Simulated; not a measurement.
HfS2:

```
CELL_PARAMETERS angstrom
3.63966 0.00000 0.00000
-1.81983 3.15204 0.00000
0.00000 0.00000 6.05556
ATOMIC_POSITIONS crystal
Hf 0.00000 0.00000 0.00000
S 0.33333 0.66667 0.23605
S 0.66667 0.33333 0.76395
```

The cell is a database's computed one.

Program: an electronic-structure code. Alike in all runs: task band structure; potentials or basis built-in PAW; no spin polarisation; cell as given; k mesh 4 × 4 × 3; smearing fermi-dirac 0.05 eV; the mesh is coarse, so values aren't converged.

Q: Order these runs on this cell by their band gap on the k mesh, lowest first.
A. level PBEsol0; cutoff (eV) 420
B. level HSE03; cutoff (eV) 420
C. level r2SCANh; cutoff (eV) 500

A: B (1.91 eV), C (2.16 eV), A (2.71 eV).

Caveats: all runs use coarse meshes; the k mesh misses the band edges, so the gap on the mesh is wider than the one along the path; spin-orbit coupling is left out, which moves the levels of the heavy elements.

Run times: 3 timed runs behind this (inputs of 3 atoms) took 6.8 to 7.8 min of wall time each, on 2 threads of Intel Xeon at 2.5 GHz (Skylake/Cascade Lake). The hosts were shared, so the times are rough. The program was a development build.
